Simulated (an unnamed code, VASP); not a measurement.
## RbCl: VASP beside the unnamed code

```
Rb Cl
1.0
     3.93246    0.00000    0.00000
     0.00000    3.93246    0.00000
     0.00000    0.00000    3.93246
Rb Cl
1 1
Direct
  0.00000 0.00000 0.00000
  0.50000 0.50000 0.50000
```

Alike in both runs: task single point; functional r2SCAN; k mesh 4 × 4 × 4; no spin polarisation.

|  | VASP | unnamed code |
| --- | --- | --- |
| version | VASP 6.6.1 | unnamed code |
| potentials or method | VASP PAW PBE potentials, release 64 (Rb_sv, Cl) | plane waves |
| plane-wave cutoff (eV) | 520 | 500 |
| occupations | gaussian, width 0.01 eV | fixed |
| valence electrons in the cell | 16 | 16 |

```csv
,VASP,unnamed code,unnamed code less VASP
gap on the k mesh at the Fermi level (eV),5.76,5.76,-0.004
pressure (GPa),0.0,0.0,0.00
```

The unnamed code warned: «force_scf_threshold_loose».

Caveats: the PAW data sets were made with another functional, which shifts forces and pressure a little (VASP). A k mesh can miss the band edges. r2SCAN opens gaps a little over a GGA but as a rule still falls short of measured ones.

Run times:

|  | VASP | unnamed code |
| --- | --- | --- |
| wall time | not given | 1 s |
| run on | 1 core | 4 threads |
| processor | Intel Xeon Platinum 8559C (Emerald Rapids) | Arm Neoverse V1 |
| launch command | `mpirun -np 1 vasp_std > vasp.out` | `dft run input.yaml --threads 4 --pin off --max-ram 3686MiB --backend cpu --events-out ev --progress --plain --runs-dir out` |

Each time is that of a single run on a host shared with other jobs, which can slow it. A time includes anything else that the run computed. The unnamed code was a development build.
